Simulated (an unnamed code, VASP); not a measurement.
## Li2S: VASP beside the unnamed code

Contents of INCAR:

```
ALGO = Fast ; EDIFF = 1E-7
ENCUT = 520 ; GGA = PS
ISIF = 2 ; ISMEAR = 0
LASPH = True ; LCHARG = True
LELF = True ; LREAL = False
LVHAR = True ; LWAVE = False
NBANDS = 13 ; NELM = 60
PREC = Accurate ; SIGMA = 0.05
```

File KPOINTS:

```
k-points
0
Gamma
  8 8 8
```

The input POSCAR:

```
Li2S
1.0
    0.0000000000      2.4931986464      3.7397979695
    2.4931986464      0.0000000000      3.7397979695
    2.4931986464      2.4931986464      0.0000000000
Li S
2 1
Direct
    0.2500000000      0.2500000000      0.2500000000
    0.7500000000      0.7500000000      0.7500000000
    0.0000000000      0.0000000000      0.0000000000
```

Input for the unnamed code:

```yaml
crystal:
  lattice:
    - [0.0, 2.4931986464, 3.7397979695]
    - [2.4931986464, 0.0, 3.7397979695]
    - [2.4931986464, 2.4931986464, 0.0]
  atoms:
    - { symbol: Li, position: [0.25, 0.25, 0.25] }
    - { symbol: Li, position: [0.75, 0.75, 0.75] }
    - { symbol: S, position: [0.0, 0.0, 0.0] }
basis:
  ecutwfc: 420
kpoints:
  mp_grid: { grid: [8, 8, 8] }
hamiltonian:
  xc: pbesol
scf:
  occupations: { method: gaussian, width: 0.05 }
output:
  forces: true
  stress: true
  eigenvalues: true
```

Alike in both runs: task single point; functional PBEsol; k mesh 8 × 8 × 8; occupations gaussian, width 0.05 eV; no spin polarisation.

|  | VASP | unnamed code |
| --- | --- | --- |
| version | VASP 6.6.1 | unnamed code |
| potentials or method | VASP PAW PBE potentials, release 64 (Li_sv, S) | scalar-relativistic, plane waves, PAW |
| plane-wave cutoff (eV) | 520 | 420 |
| valence electrons in the cell | 12 | 12 |

```tsv
	VASP	unnamed code	unnamed code less VASP
gap on the k mesh at the Fermi level (eV)	1.43	1.43	-0.002
least direct gap on the mesh (eV)	2.18	2.16	-0.015
```

 A k mesh can miss the band edges.
